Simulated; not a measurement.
A 6-atom cell of PdCl2 (P2_1/c) from a materials database, relaxed with r2SCAN+rVV10 in a PAW code. Space group P2_1/c (No. 14), monoclinic; a = 5.514 Å, b = 3.836 Å, c = 6.455 Å, β = 107.7° in the conventional setting, 21.68 Å³ an atom. Pd is surrounded by 4 Cl at 2.31–2.32 Å; Cl is surrounded by 2 Pd at 2.31–2.32 Å.

The axes x, y and z are those of this cell:
```
Pd Cl
1.0
     5.51378    0.00000   -0.02197
     0.00000    3.83587    0.00000
    -1.93348    0.00000    6.15821
Pd Cl
2 4
Direct
  0.00000 0.00000 0.50000
  0.00000 0.50000 0.00000
  0.25755 0.24273 0.31443
  0.74245 0.74273 0.18557
  0.74245 0.75727 0.68557
  0.25755 0.25727 0.81443
```

Unstrained: PBE gives an indirect gap of 0.526 eV, from Y₂ to k = (0.365, 0, -0.396); the least direct gap is 0.896 eV at Γ–A (0.70 of the way from Γ). The r2SCAN gap is indirect, 0.788 eV (Y₂ to k = (0.365, 0, -0.396)), below the direct gap of 1.165 eV at Γ–A (0.70 of the way from Γ). With HSE06 the valence top lies at Y₂ and the conduction bottom at k = (0.365, 0, -0.396), 2.088 eV higher; the smallest vertical gap, at Γ–A (0.70 of the way from Γ), is 2.491 eV. Meshes: PBE 6×6×4, r2SCAN 6×6×4, HSE06 4×4×2. Strains are changes of length per length, and xy shears are angles. After each strain the atoms were relaxed again with r2SCAN+rVV10 in this cell and within any symmetry left, so distortions that break it or need a larger cell weren't tested; points keep the names that they have in the unstrained zone. The values are computed, spin-unpolarised, and not measurements.

(1) Apply biaxial +5.21 % in x and y, z held. How far does the gap move, against the unstrained cell?

(2) Estimate what xy shear, engineering strain (angle) -3.7 % does to the gap.

(3) Apply epitaxial +5.25 % in the xy plane, free normal strain -2.49 %. How far does the gap move, against the unstrained cell?

Results:

(1) PBE: the gap goes from 0.526 to 0.602 eV (+0.076 eV); the edges go from Y₂ → (0.365, 0, -0.396) to Y₂ → (0.359, 0, -0.396). r2SCAN: the gap goes from 0.788 to 0.867 eV (+0.079 eV); the edges go from Y₂ → (0.365, 0, -0.396) to Y₂ → (0.359, 0, -0.396). HSE06: the gap goes from 2.088 to 2.198 eV (+0.110 eV); the edges go from Y₂ → (0.365, 0, -0.396) to Y₂ → (0.359, 0, -0.396).

(2) PBE: the gap goes from 0.526 to 0.527 eV (+0.001 eV); the edges go from Y₂ → (0.365, 0, -0.396) to Y₂ → (0.365, 0.010, -0.396). r2SCAN: the gap goes from 0.788 to 0.789 eV (+0.001 eV); the edges go from Y₂ → (0.365, 0, -0.396) to Y₂ → (0.365, 0.010, -0.396). HSE06: the gap goes from 2.088 to 2.090 eV (+0.002 eV); the edges go from Y₂ → (0.365, 0, -0.396) to Y₂ → (0.365, 0.010, -0.396).

(3) PBE: the gap goes from 0.526 to 0.607 eV (+0.081 eV); the edges go from Y₂ → (0.365, 0, -0.396) to Y₂ → (0.380, 0, -0.401). r2SCAN: the gap goes from 0.788 to 0.870 eV (+0.082 eV); the edges go from Y₂ → (0.365, 0, -0.396) to Y₂ → (0.380, 0, -0.401). HSE06: the gap goes from 2.088 to 2.199 eV (+0.111 eV); the edges go from Y₂ → (0.365, 0, -0.396) to Y₂ → (0.380, 0, -0.401).

The runs are scalar-relativistic, without spin-orbit coupling.

Where an edge lies off the special points, it is a point of the mesh or the k point where a search put PBE's edge or least direct gap, reused for the other functionals, whose own edges may lie a little apart.

Coordinates of k points refer to the reciprocal vectors of the primitive cell of the runs.

The meshes of the hybrids are coarse, so their gaps aren't converged to the digits shown.

Wall-clock times with 6 atoms in the input: PBE single point (4 runs), 6 to 9.5 s each; r2SCAN single point (4 runs), 17 to 22 s each; HSE06 single point (4 runs), 96 s to 2.5 min each. They ran on 4 threads of Arm Neoverse V1. Launch command: `dft run input.yaml --threads 4 --pin off --max-ram 4608MiB --backend cpu --events-out ev --progress --plain --runs-dir out`. The times give a sense of scale, and aren't a controlled comparison. The hosts were shared with other jobs. The program was a development build.
